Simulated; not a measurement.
# Pb (Fm-3m): further runs, part 2 of 2

Earlier steps stand in the parts before.

**4. Density of states, PBE0, spin-orbit coupling, no magnetisation**

input.yaml reads:

```yaml
crystal:
  lattice:
    - [0.0, 2.47502, 2.47502]
    - [2.47502, 0.0, 2.47502]
    - [2.47502, 2.47502, 0.0]
  atoms:
    - { symbol: Pb, position: [0.0, 0.0, 0.0] }
hamiltonian:
  xc: pbe0
  pseudopotentials: { kind: paw_fr }
kpoints:
  mp_grid: { grid: [7, 7, 7] }
scf:
  occupations: { method: fermi_dirac, width: 0.05 }
  n_extra_bands: 6
output:
  forces: true
  stress: true
  eigenvalues: true
  dos: { projected: false, de: 0.05 }
  write_density: true
  write_potential: true
  elf: true
  volumetric_format: npy
magnetization:
  noncollinear: true
  spin_orbit: true
accuracy: medium
```

Potentials or basis: built-in PAW.

On the command line:

```
> dft run input.yaml --threads 1 --pin off --max-ram 2560MiB --backend cpu --events-out ev --progress --plain --runs-dir out
```

What it wrote:

```text
Warning: output.stress: scf.convergence.dr2_threshold = 1e-7 eV (the SCF's general default) is looser than the 1e-10 eV advised for a printed stress (1e-10 eV for each atom of the cell: 1). What an SCF threshold leaves in a stress goes as its square root, and in the free energy as the threshold itself, and one threshold admits the most on a small cell: of the crystals measured, under no hybrid functional and no lock of the moments, on runs that ended without the residual-converged pass, on stresses that held no estimate of that error, the worst erred by over 100 MPa in a component at 1e-7 eV an atom and by under 5 at 1e-10. Set scf.convergence.dr2_threshold to 1e-10 eV or tighter. The threshold is an SCF's pass mark: one that does not reach it within its budget of iterations ends unconverged, or closes short of it on a stop that the run arms, and scf.convergence.dr2_threshold's page says what that costs each kind of run
Warning: output.stress: scf.exx.energy_threshold = 1e-6 eV is looser than the 1e-8 eV advised for a stress under a hybrid functional (1e-8 eV for each atom of the cell: 1). Every SCF of the exchange loop can meet its threshold on dr2 while the loop round them stops early: no threshold on dr2 bounds what that leaves in the stress. Set scf.exx.energy_threshold to 1e-8 eV or tighter. The threshold is the loop's pass mark: a loop that does not reach it within its budget of cycles ends unconverged, and scf.exx.energy_threshold's page has the law
Warning: RAYON_NUM_THREADS=1 ignored (pool sized by the plan → 1); use --threads N
scf.n_extra_bands = 6 over 14 filled bands (N_el = 14.0): the run solves 20 bands
Engine: dft, aarch64-unknown-linux-gnu
Pseudopotentials: kind: paw_fr
Pseudopotential: Pb, paw_fr, valence charge 14, recommended cutoff 420 eV (normal), Pb.paw#standard-fr
Functional definition: PBE0
  parameter a = 0.25
  parameter kappa = 0.804
  parameter beta = 0.06672455060314922
  exchange = (1 - a)*pbe_x(kappa = kappa, mu = beta*pi^2/3) + a*exact_x
  correlation = pbe_c(beta = beta)
non-collinear run that drives no moment, with spin-orbit: no starting moment large enough to seed its density (crystal.atoms[].spin), no starting occupations that ask for one, no magnetisation constraint and no magnetic field, so the semilocal B_xc is pinned to zero
Crystal: 1 atoms, lattice volume = 30.323 Å³
Basis set: ecut = 420 eV, 609 PW (Γ), exchange–correlation on 48×48×48 points (8 copies of the dense FFT grid, shifted against one another)
Bands: 20, of which v1, the nominal top of the filled ones, is band 14 counted from 1 (13 counted from 0)
Symmetry: 48 space group operations + 48 with time reversal
Magnetic group: BNS 225.117 (UNI 1619), of the structure as read, at distance tolerance 3.1e-5 Å
k-points: 20 of 343
Projection manifold: j_resolved (fully-relativistic pseudo-atomic orbitals)
Non-local potential: Pb, projectors of the file, l = 0: 2, l = 1: 4, l = 2: 4, l = 3: 4
PAW form: soft (Blöchl's): semilocal exchange-correlation on the pseudo side does not see the compensation charge
PAW frozen core: Pb, regenerated for the run's functional, and the local potential with it (the file was generated under x = pbe(κ = 0.804, μ = 0.2195149727645171), c = pbe(β = 0.06672455060314922))
PAW one-centre angular grid: Pb, 590 points (default); XC on 96 Gauss nodes
Initial density: superposition of atomic densities (chi_scale 0.1, normalization cell)
Initial wavefunctions: pseudopotential atomic-orbital guess
Functional: x = pbe(κ = 0.804, μ = 0.2195149727645171), c = pbe(β = 0.06672455060314922), warm-up for x = 0.75 pbe(κ = 0.804, μ = 0.2195149727645171) + 0.25 exact, c = pbe(β = 0.06672455060314922)
[... 38 lines left out ...]
Magnetization: |M| = 0.0000 μB,  M = (+0.0000, +0.0000, +0.0000) μB
Absolute magnetization: 0.0000 μB (∫|m|)
  site 0: m = (+0.0000, +0.0000, +0.0000) μB, |m| = 0.0000 μB  (R = 1.44 Å)
Free energy (F): -11917.639096 eV
Frozen-core exchange: fock
Harris-Foulkes:  -11917.639096 eV  (|F-HF|=8.13e-10)
Internal energy: -11917.636424 eV  (E = F + TS)
E sigma→0 (E₀):  -11917.637760 eV
Entropy (-TS):   -0.002671 eV (-2.671 meV/atom)
Fermi energy:    10.576310 eV
--- Per-component energies (eV) ---
  E_band       = -63.870266
  E_kinetic    = 289.746291
  E_local      = -1016.989978  (includes V_loc(G=0)·N_el)
  E_nonlocal   = 350.223245
  E_hartree    = 406.165022
  E_xc         = -169.752237
  E_vxc        = -102.415214  (∫ρ·V_xc dr)
  E_exx        = -36.996571  (= α·E_x^exact, valence–valence)
  E_paw        = -10433.339885  (= ΣΔE_a)
  E_vpaw       = -322.771361  (= ΣTr[D̂ρ^β])
  E_aug_tail   = 0.000051  (compensation charges beyond the density's cutoff)
  E_ewald      = -1307.059754
  E_core_change = 0.367395  (= ΣΔE_core)
  E_smearing   = -0.002671  (= −TS)
  E_closure    = -0.000003  (closes the sum)
  Σ components = -11917.639096   (vs F -11917.639096, Δ=1.82e-12)
--- Forces (eV/Å), atoms counted from 1 ---
  atom   1  Pb    -0.00000000     0.00000000     0.00000000
  max |Σ_I F_I| component: 2.69e-28 eV/Å
--- Stress (GPa, compression-positive) ---
        1.396218       0.000000      -0.000000
       -0.000000       1.396218      -0.000000
       -0.000000      -0.000000       1.396218
  P = ⅓ Tr σ = 1.3962 GPa (13.962 kbar)
--- Band table (eV; the first three rows and the last of 20) ---
  k-point 0: bands = ["-9.9174", "-9.9174", "-9.9174", "-9.9174", "-7.3587", "-7.3587", "-7.2551", "-7.2551", "-7.2551", "-7.2551", "-2.5862", "-2.5862", "16.9289", "16.9289", "20.3967", "20.3967", "20.3967", "20.3967", "21.7035", "21.7035"]
  k-point 1: bands = ["-9.9140", "-9.9140", "-9.9011", "-9.9011", "-7.3371", "-7.3371", "-7.2697", "-7.2697", "-7.2279", "-7.2279", "-2.1442", "-2.1442", "15.0224", "15.0224", "18.1881", "18.1881", "19.8440", "19.8440", "21.1903", "21.1903"]
  k-point 2: bands = ["-9.9084", "-9.9084", "-9.8684", "-9.8684", "-7.3201", "-7.3201", "-7.2757", "-7.2757", "-7.1644", "-7.1644", "-0.8352", "-0.8352", "10.1772", "10.1772", "17.0040", "17.0040", "18.9684", "18.9684", "20.8595", "20.8595"]
  k-point 19: bands = ["-9.8724", "-9.8724", "-9.8430", "-9.8430", "-7.3140", "-7.3140", "-7.2075", "-7.2075", "-7.1205", "-7.1205", "3.1852", "3.1852", "7.9579", "7.9579", "9.4136", "9.4136", "12.8564", "12.8564", "20.9168", "20.9168"]
```

dos.tsv:

```text
# E-E_F[eV]	g_bin_mean(E)[states/eV]	N(E)
# format = dft-dos/2
# fermi_ev = 10.576325
# fermi_mp_grid = 7 7 7
# fermi_mp_shift = 0 0 0
# levels_connected = by_index
# tetrahedron_fermi_ev = 10.983164
# g_bin_mean(E): the states in a bin one row spacing wide, centred on E, divided by that spacing. States that the method places at a single energy (under output.dos.method: tetrahedron, those of a tetrahedron whose four corners have one energy) are counted whole in the row whose bin holds that energy (on the edge of two bins, in the lower row). The sum of g_bin_mean over a run of rows, times the row spacing, is the number of states from half a spacing under the first of them to half a spacing over the last (a plain sum, not the trapezoid rule).
-20.993704	0.000000e0	0.000000e0
-20.943704	0.000000e0	0.000000e0
-20.893704	0.000000e0	0.000000e0
-20.843704	0.000000e0	0.000000e0
-20.793704	0.000000e0	0.000000e0
-20.743704	0.000000e0	0.000000e0
[... 660 lines left out ...]
12.306296	0.000000e0	2.000000e1
12.356296	0.000000e0	2.000000e1
```

It took 4.8 min on 1 thread of Arm Neoverse V1, shared host; peak memory 1.6 GiB.

Results:

```yaml
Free_energy: -11917.6391 eV
Pressure: 1.4 GPa
Band_gap_on_the_k_mesh: none (metal or under the smearing width)
Density_of_states_at_the_Fermi_level: 0.41 states/eV per cell
```

States per cell in windows of 0.5 eV (zero at the Fermi level; states under -8 eV left out):
| from (eV) | total |
| --- | --- |
| -8.0 | 0.30 |
| -7.5 | 0.04 |
| -7.0 | 0.00 |
| -6.5 | 0.00 |
| -6.0 | 0.00 |
| -5.5 | 0.00 |
| -5.0 | 0.00 |
| -4.5 | 0.09 |
| -4.0 | 0.14 |
| -3.5 | 0.38 |
| -3.0 | 0.46 |
| -2.5 | 0.18 |
| -2.0 | 0.14 |
| -1.5 | 0.12 |
| -1.0 | 0.13 |
| -0.5 | 0.20 |
| 0.0 | 0.21 |
| 0.5 | 0.24 |
| 1.0 | 0.24 |
| 1.5 | 0.22 |
| 2.0 | 0.28 |
| 2.5 | 0.29 |
| 3.0 | 0.34 |
| 3.5 | 0.37 |
| 4.0 | 0.34 |
| 4.5 | 0.31 |
| 5.0 | 0.28 |
| 5.5 | 0.24 |
| 6.0 | 0.21 |
| 6.5 | 0.20 |
| 7.0 | 0.20 |
| 7.5 | 0.21 |

Caveat: the PAW data sets come from PBE, with cores solved anew for the run's functional, which leaves a small shift of forces and pressure; the thresholds are loose for stress.

**5. Overview**

| task | level | potentials or basis | spin | cell | k mesh | cutoff (eV) | smearing | other keys | gap on the mesh (eV) | pressure (GPa) | moment (μB) |
| --- | --- | --- | --- | --- | --- | --- | --- | --- | --- | --- | --- |
| density of states | PBEsol | PseudoDojo standard (PBEsol files) | collinear, ferromagnetic start | as given | 9 × 9 × 9 | 850 | gaussian 0.01 eV | - | none | -0.7 | 0.03 |
| projected density of states | BLYP | SSSP precision PAW | collinear, ferromagnetic start | cell strained at random at fixed volume | 7 × 7 × 7 | 612 | tetrahedron | - | none | 6.4 | 0.00 |
| density of states | PBE0 | built-in PAW | SOC, no magnetisation | as given | 7 × 7 × 7 | 420 | fermi-dirac 0.05 eV | hamiltonian.pseudopotentials = kind paw_fr; … | none | 1.4 | - |

Caveats: the starting moments weren't kept (some runs); the potentials were made for another functional, which shifts forces and pressure (some runs); with tetrahedron occupations forces and stress needn't match the slope of the energy (some runs); the PAW data sets come from PBE, with cores solved anew for the run's functional, which leaves a small shift of forces and pressure (some runs); the thresholds are loose for stress (some runs).

Total energies depend on the potentials used, so only differences within one code and one set of settings carry meaning.
